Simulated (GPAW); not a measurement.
# CuPd (Skaergaardite) (Pm-3m) in GPAW: convergence with smearing function

Aim: find how far smearing function must go before the results for CuPd (Skaergaardite) settle, at PBEsol. This setting moves, with any that are tied to it; all else stays.

Everything below comes from runs of GPAW 26.7.0. Logs are shortened: lines on timing, memory, paths and dates and some standing lists are left out, and cuts for length are marked. The log counts tension as positive stress, the text compression.

## Step 1: The crystal as given

It takes space group Pm-3m (No. 221, cubic). The conventional cell has a = 2.988 Å, b = 2.988 Å, c = 2.988 Å, α = 90.00°, β = 90.00°, γ = 90.00°. Around Pd (site symmetry m-3m) lie 8 Cu at 2.59 Å. Around Cu (site symmetry m-3m) lie 8 Pd at 2.59 Å.

## Step 2: With smearing function fermi-dirac

Contents of run.py:

```python
from ase.dft.bandgap import bandgap
from ase.io import read, write
from ase.units import GPa
from gpaw import GPAW, PW, setup_paths

setup_paths.insert(0, '.')

atoms = read('POSCAR')

calc = GPAW(mode=PW(600),
            xc='PBEsol',
            kpts={'size': (9, 9, 9), 'gamma': True},
            occupations={'name': 'fermi-dirac', 'width': 0.1},
            nbands=26,
            convergence={'density': 1e-05, 'energy': 1e-05},
            maxiter=100,
            txt='gpaw.txt')
atoms.calc = calc
energy = atoms.get_potential_energy()
forces = atoms.get_forces()
stress = atoms.get_stress()
calc.write('gs.gpw')
write('result.traj', atoms)
print(f'Energy: {energy:.6f} eV')
print('Forces (eV/A):')
print(forces.round(4))
print('Stress (GPa):', (stress / GPa).round(3))
print('Fermi level:', round(calc.get_fermi_level(), 4), 'eV')
print(f'Gap: {bandgap(calc)[0]:.4f} eV, direct: {bandgap(calc, direct=True)[0]:.4f} eV')
```

Contents of POSCAR:

```
CuPd
1.0
    2.9880000000      0.0000000000      0.0000000000
    0.0000000000      2.9880000000      0.0000000000
    0.0000000000      0.0000000000      2.9880000000
Pd Cu
1 1
Direct
    0.5000000000      0.5000000000      0.5000000000
    0.0000000000      0.0000000000      0.0000000000
```

Potentials or basis: PAW data sets generated in the run's folder for this functional, pw.

The run is started by

```bash
> gpaw-setup -f PBEsol Cu Pd
> OMP_NUM_THREADS=1 python run.py
```

Wall time 20 s (1 thread of Arm Neoverse V2, shared host); peak memory 0.15 GiB.

The run converged. Its results:

```
Free energy            : -9.0585 eV
Pressure               : -3.4 GPa
Band gap on the k mesh : none (metal or under the smearing width)
```

## Step 3: With smearing function gaussian

Edit run.py of step 2 so:

```diff
@@ -12,3 +12,3 @@
             kpts={'size': (9, 9, 9), 'gamma': True},
-            occupations={'name': 'fermi-dirac', 'width': 0.1},
+            occupations={'name': 'methfessel-paxton', 'order': 0, 'width': 0.1},
             nbands=26,
```

POSCAR is that of step 2.

Potentials or basis: PAW data sets generated in the run's folder for this functional, pw.

The run is started by

```bash
> gpaw-setup -f PBEsol Cu Pd
> OMP_NUM_THREADS=1 python run.py
```

Wall time 19 s (1 thread of Arm Neoverse V2, shared host); peak memory 0.15 GiB.

It converged, with:

| Property | Result |
| --- | --- |
| Free energy | -9.0350 eV |
| Pressure | -3.5 GPa |
| Band gap on the k mesh | none (metal or under the smearing width) |

## Step 4: With smearing function marzari-vanderbilt

Edit run.py of step 3 so:

```diff
@@ -12,3 +12,3 @@
             kpts={'size': (9, 9, 9), 'gamma': True},
-            occupations={'name': 'methfessel-paxton', 'order': 0, 'width': 0.1},
+            occupations={'name': 'marzari-vanderbilt', 'width': 0.1},
             nbands=26,
```

POSCAR is that of step 3.

The run is started by

```bash
> gpaw-setup -f PBEsol Cu Pd
> OMP_NUM_THREADS=1 python run.py
```

It took 20 s on 1 thread of Arm Neoverse V2, shared host; peak memory 0.15 GiB.

The run converged. Its results:

- Free energy: -9.0288 eV
- Pressure: -3.5 GPa
- Band gap on the k mesh: none (metal or under the smearing width)

## Step 5: With smearing function methfessel-paxton

Edit run.py of step 4 so:

```diff
@@ -12,3 +12,3 @@
             kpts={'size': (9, 9, 9), 'gamma': True},
-            occupations={'name': 'marzari-vanderbilt', 'width': 0.1},
+            occupations={'name': 'methfessel-paxton', 'width': 0.1, 'order': 1},
             nbands=26,
```

POSCAR is that of step 4.

The run is started by

```bash
> gpaw-setup -f PBEsol Cu Pd
> OMP_NUM_THREADS=1 python run.py
```

It took 20 s on 1 thread of Arm Neoverse V2, shared host; peak memory 0.15 GiB.

It converged, with:

```yaml
Free_energy: -9.0301 eV
Pressure: -3.5 GPa
Band_gap_on_the_k_mesh: none (metal or under the smearing width)
```

## Step 6: With smearing function tetrahedron-method

Edit run.py of step 5 so:

```diff
@@ -12,3 +12,3 @@
             kpts={'size': (9, 9, 9), 'gamma': True},
-            occupations={'name': 'methfessel-paxton', 'width': 0.1, 'order': 1},
+            occupations={'name': 'tetrahedron-method'},
             nbands=26,
```

POSCAR is that of step 5.

Potentials or basis: PAW data sets generated in the run's folder for this functional, pw.

The run is started by

```bash
> gpaw-setup -f PBEsol Cu Pd
> OMP_NUM_THREADS=1 python run.py
```

It took 20 s on 1 thread of Arm Neoverse V2, shared host; peak memory 0.15 GiB.

Results (log left out):

```
Free energy            : -8.9919 eV
Pressure               : -3.3 GPa
Band gap on the k mesh : none (metal or under the smearing width)
```

## Step 7: With smearing function improved-tetrahedron-method

Edit run.py of step 6 so:

```diff
@@ -12,3 +12,3 @@
             kpts={'size': (9, 9, 9), 'gamma': True},
-            occupations={'name': 'tetrahedron-method'},
+            occupations={'name': 'improved-tetrahedron-method'},
             nbands=26,
```

POSCAR is that of step 6.

Potentials or basis: PAW data sets generated in the run's folder for this functional, pw.

The run is started by

```bash
> gpaw-setup -f PBEsol Cu Pd
> OMP_NUM_THREADS=1 python run.py
```

gpaw.txt:

```text
__  _  _
 | _ |_)|_||  |
 |__||  | ||/\| - 26.7.0

Input parameters:
  mode=PW(ecut=600.0),
  convergence={'density': 1e-05, 'energy': 1e-05},
  kpts=MonkhorstPack(size=(9, 9, 9), gamma=True),
  maxiter=100,
  nbands=26,
  occupations=Occupations(name='improved-tetrahedron-method'),
  xc=XC(name='PBEsol')

Diagonalizing LCAO Hamiltonian
Converting LCAO to pw mode
   .------.
  /|      |
 * |      |
 | |  Pd  |
 | .------.
 |/      /
 Cu-----*

Atoms  # Å, Bohr magnetons
|   | symbol |        x |        y |        z |    initial magnetic moments |
|---|--------|----------|----------|----------|-----------------------------|
| 0 |     Pd | 1.494000 | 1.494000 | 1.494000 | ( 0.0000,  0.0000,  0.0000) |
| 1 |     Cu | 0.000000 | 0.000000 | 0.000000 | ( 0.0000,  0.0000,  0.0000) |

Unit cell  # Å
| periodic |        x |        y |        z |  lengths |    angles |
|----------|----------|----------|----------|----------|-----------|
|      yes | 2.988000 | 0.000000 | 0.000000 | 2.988000 | 90.000000 |
|      yes | 0.000000 | 2.988000 | 0.000000 | 2.988000 | 90.000000 |
|      yes | 0.000000 | 0.000000 | 2.988000 | 2.988000 | 90.000000 |

Number of symmetries: 48
Symmetry operations  # r_c * U_cc + t_c -> r_c
|    | kind |            matrix            |
|----|------|------------------------------|
|  0 |  E   |  1, 0, 0,  0, 1, 0,  0, 0, 1 |
|  1 |  σ   |  1, 0, 0,  0, 1, 0,  0, 0,-1 |
|  2 |  σ   |  1, 0, 0,  0, 0, 1,  0, 1, 0 |
|  3 |  C4  |  1, 0, 0,  0, 0, 1,  0,-1, 0 |
|  4 |  C4  |  1, 0, 0,  0, 0,-1,  0, 1, 0 |
|  5 |  σ   |  1, 0, 0,  0, 0,-1,  0,-1, 0 |
|  6 |  σ   |  1, 0, 0,  0,-1, 0,  0, 0, 1 |
|  7 |  C2  |  1, 0, 0,  0,-1, 0,  0, 0,-1 |
|  8 |  σ   |  0, 1, 0,  1, 0, 0,  0, 0, 1 |
|  9 |  C2  |  0, 1, 0,  1, 0, 0,  0, 0,-1 |
| 10 |  C3  |  0, 1, 0,  0, 0, 1,  1, 0, 0 |
| 11 |  S6  |  0, 1, 0,  0, 0, 1, -1, 0, 0 |
| 12 |  S6  |  0, 1, 0,  0, 0,-1,  1, 0, 0 |
| 13 |  C3  |  0, 1, 0,  0, 0,-1, -1, 0, 0 |
| 14 |  C4  |  0, 1, 0, -1, 0, 0,  0, 0, 1 |
| 15 |  S4  |  0, 1, 0, -1, 0, 0,  0, 0,-1 |
| 16 |  C3  |  0, 0, 1,  1, 0, 0,  0, 1, 0 |
| 17 |  S6  |  0, 0, 1,  1, 0, 0,  0,-1, 0 |
| 18 |  σ   |  0, 0, 1,  0, 1, 0,  1, 0, 0 |
| 19 |  C4  |  0, 0, 1,  0, 1, 0, -1, 0, 0 |
[... 135 lines left out ...]
  Pratt-step length: 0.05
  Maximum mixing coefficient: 0.75
  Old densities: 10
  SVD Regularization: 0.005
  Good broyden scale: 1.0
  Trust region scale: 1.0
  Backstep threshold: 4.0
  History deletion threshold: 6.0
  Fourier metric: weight=20.0, sigma=0.015

occupation numbers:
  TetrahedronMethod(rcell=[[0.33467202141900937, 0.0, 0.0], [0.0, 0.33467202141900937, 0.0], [0.0, 0.0, 0.33467202141900937]], size=[9, 9, 9], bz2ibzmap=[34, 33, 32, 31, 30, 31, 32, 33, 34, 33, 29, 28, 27, 26, 27, 28, 29, 33, 32, 28, 25, 24, 23, 24, 25, 28, 32, 31, 27, 24, 22, 21, 22, 24, 27, 31, 30, 26, 23, 21, 20, 21, 23, 26, 30, 31, 27, 24, 22, 21, 22, 24, 27, 31, 32, 28, 25, 24, 23, 24, 25, 28, 32, 33, 29, 28, 27, 26, 27, 28, 29, 33, 34, 33, 32, 31, 30, 31, 32, 33, 34, 33, 29, 28, 27, 26, 27, 28, 29, 33, 29, 19, 18, 17, 16, 17, 18, 19, 29, 28, 18, 15, 14, 13, 14, 15, 18, 28, 27, 17, 14, 12, 11, 12, 14, 17, 27, 26, 16, 13, 11, 10, 11, 13, 16, 26, 27, 17, 14, 12, 11, 12, 14, 17, 27, 28, 18, 15, 14, 13, 14, 15, 18, 28, 29, 19, 18, 17, 16, 17, 18, 19, 29, 33, 29, 28, 27, 26, 27, 28, 29, 33, 32, 28, 25, 24, 23, 24, 25, 28, 32, 28, 18, 15, 14, 13, 14, 15, 18, 28, 25, 15, 9, 8, 7, 8, 9, 15, 25, 24, 14, 8, 6, 5, 6, 8, 14, 24, 23, 13, 7, 5, 4, 5, 7, 13, 23, 24, 14, 8, 6, 5, 6, 8, 14, 24, 25, 15, 9, 8, 7, 8, 9, 15, 25, 28, 18, 15, 14, 13, 14, 15, 18, 28, 32, 28, 25, 24, 23, 24, 25, 28, 32, 31, 27, 24, 22, 21, 22, 24, 27, 31, 27, 17, 14, 12, 11, 12, 14, 17, 27, 24, 14, 8, 6, 5, 6, 8, 14, 24, 22, 12, 6, 3, 2, 3, 6, 12, 22, 21, 11, 5, 2, 1, 2, 5, 11, 21, 22, 12, 6, 3, 2, 3, 6, 12, 22, 24, 14, 8, 6, 5, 6, 8, 14, 24, 27, 17, 14, 12, 11, 12, 14, 17, 27, 31, 27, 24, 22, 21, 22, 24, 27, 31, 30, 26, 23, 21, 20, 21, 23, 26, 30, 26, 16, 13, 11, 10, 11, 13, 16, 26, 23, 13, 7, 5, 4, 5, 7, 13, 23, 21, 11, 5, 2, 1, 2, 5, 11, 21, 20, 10, 4, 1, 0, 1, 4, 10, 20, 21, 11, 5, 2, 1, 2, 5, 11, 21, 23, 13, 7, 5, 4, 5, 7, 13, 23, 26, 16, 13, 11, 10, 11, 13, 16, 26, 30, 26, 23, 21, 20, 21, 23, 26, 30, 31, 27, 24, 22, 21, 22, 24, 27, 31, 27, 17, 14, 12, 11, 12, 14, 17, 27, 24, 14, 8, 6, 5, 6, 8, 14, 24, 22, 12, 6, 3, 2, 3, 6, 12, 22, 21, 11, 5, 2, 1, 2, 5, 11, 21, 22, 12, 6, 3, 2, 3, 6, 12, 22, 24, 14, 8, 6, 5, 6, 8, 14, 24, 27, 17, 14, 12, 11, 12, 14, 17, 27, 31, 27, 24, 22, 21, 22, 24, 27, 31, 32, 28, 25, 24, 23, 24, 25, 28, 32, 28, 18, 15, 14, 13, 14, 15, 18, 28, 25, 15, 9, 8, 7, 8, 9, 15, 25, 24, 14, 8, 6, 5, 6, 8, 14, 24, 23, 13, 7, 5, 4, 5, 7, 13, 23, 24, 14, 8, 6, 5, 6, 8, 14, 24, 25, 15, 9, 8, 7, 8, 9, 15, 25, 28, 18, 15, 14, 13, 14, 15, 18, 28, 32, 28, 25, 24, 23, 24, 25, 28, 32, 33, 29, 28, 27, 26, 27, 28, 29, 33, 29, 19, 18, 17, 16, 17, 18, 19, 29, 28, 18, 15, 14, 13, 14, 15, 18, 28, 27, 17, 14, 12, 11, 12, 14, 17, 27, 26, 16, 13, 11, 10, 11, 13, 16, 26, 27, 17, 14, 12, 11, 12, 14, 17, 27, 28, 18, 15, 14, 13, 14, 15, 18, 28, 29, 19, 18, 17, 16, 17, 18, 19, 29, 33, 29, 28, 27, 26, 27, 28, 29, 33, 34, 33, 32, 31, 30, 31, 32, 33, 34, 33, 29, 28, 27, 26, 27, 28, 29, 33, 32, 28, 25, 24, 23, 24, 25, 28, 32, 31, 27, 24, 22, 21, 22, 24, 27, 31, 30, 26, 23, 21, 20, 21, 23, 26, 30, 31, 27, 24, 22, 21, 22, 24, 27, 31, 32, 28, 25, 24, 23, 24, 25, 28, 32, 33, 29, 28, 27, 26, 27, 28, 29, 33, 34, 33, 32, 31, 30, 31, 32, 33, 34], parallel_layout=<1x1x1>)

poisson solver:
  ecut: 4800.0  # eV

xc functional:
  name: PBEsol with 2 nearest neighbor stencil

convergence criteria:
[... 6 lines left out ...]
|iter     | |      energy | eigst |  dens |
|---------|-|-------------|-------|-------|
|iter:   1| |  -11.265327 | -0.02 |       |
|iter:   2| |  -10.581603 | -2.45 | -0.92 |
|iter:   3| |   -9.462049 | -1.38 | -1.00 |
|iter:   4| |   -9.064433 | -2.37 | -1.44 |
|iter:   5| |   -9.053751 | -3.98 | -2.06 |
|iter:   6| |   -9.042317 | -3.47 | -2.17 |
|iter:   7| |   -9.042307 | -5.86 | -3.22 |
|iter:   8| |   -9.042314c| -6.33 | -3.87 |
|iter:   9| |   -9.042317c| -7.45c| -4.34 |
|iter:  10| |   -9.042317c| -8.30c| -5.24c|

Converged in 10 steps
Energy contributions relative to reference atoms: (reference = -182145.080676)

Energy contributions:
  Kinetic:         -16.634757
  Coulomb:           9.300613
  Zero:             -0.104447
  External:          0.000000
  Xc:               -1.603725
  Entropy:           0.000000
  Spinorbit:         0.000000
  ----------------------------
  Free energy:      -9.042317
  Extrapolated:     -9.042317

dipole moment: (-6.505701, -6.505701, -6.505701)  # |e|*Ang

Fermi level: 8.229
Eigenvalues  # (at kpt = [0.000, 0.000, 0.000])
| band index |      eig [eV] | occ [0-2] |
|------------|---------------|-----------|
|          0 |       -41.224 |     2.000 |
|        ... |               |           |
|          6 |         5.801 |     2.000 |
|          7 |         5.801 |     2.000 |
|          8 |         5.801 |     2.000 |
|          9 |         7.119 |     2.000 |
|         10 |         7.119 |     2.000 |
|         11 |         8.104 |     2.000 |
[... 8 lines left out ...]
|         20 |        30.655 |     0.000 |
|         21 |        30.655 |     0.000 |
|        ... |               |           |
|         25 |        39.234 |     0.000 |

No gap
No difference between direct/indirect transitions

Forces  # eV/Ang
|        x |        y |        z |
|----------|----------|----------|
| -0.00000 | -0.00000 | -0.00000 |  # Pd   0
|  0.00000 |  0.00000 |  0.00000 |  # Cu   1

Stress tensor  # eV/Ang^3
|        x |        y |        z |
|----------|----------|----------|
| 0.021807 | 0.000000 | 0.000000 |
| 0.000000 | 0.021807 | 0.000000 |
| 0.000000 | 0.000000 | 0.021807 |

# Writing to gs.gpw (mode='')
```

stdout:

```text
Energy: -9.042317 eV
Forces (eV/A):
[[-0. -0. -0.]
 [ 0.  0.  0.]]
Stress (GPa): [3.494 3.494 3.494 0.    0.    0.   ]
Fermi level: 8.2288 eV
Gap: 0.0000 eV, direct: 0.0000 eV
```

Run time: 20 s. Hardware: 1 thread of Arm Neoverse V2, shared host; peak memory 0.15 GiB.

What came out:

- Free energy: -9.0423 eV
- Pressure: -3.5 GPa
- Band gap on the k mesh: none (metal or under the smearing width)

## Step 8: The series at a glance

```
          smearing function  energy less the tightest run, at zero smearing (meV/atom)  pressure (GPa)  SCF cycles  CPU time (s)  peak memory (GiB)
                fermi-dirac                                                       5.21           -3.36          10            20               0.15
                   gaussian                                                       5.93           -3.45          10            19               0.15
         marzari-vanderbilt                                                       6.78           -3.51          11            20               0.15
          methfessel-paxton                                                       6.23           -3.50          10            20               0.15
         tetrahedron-method                                                      25.20           -3.26          10            20               0.15
improved-tetrahedron-method                                                       0.00           -3.49          10            20               0.15
```

Not settled before the last step: the energy (to 1 meV/atom), the pressure (to 0.1 GPa). Narrower smearing needs a denser k mesh, so at a fixed mesh the narrowest width isn't the most accurate. The tightest run that finished is the yardstick and may itself not be fully converged.

Caveats: with these Cu and Au data sets, volumes or pressures lay over 1.5 % or 2 GPa off other programs in two to four cells of ten.
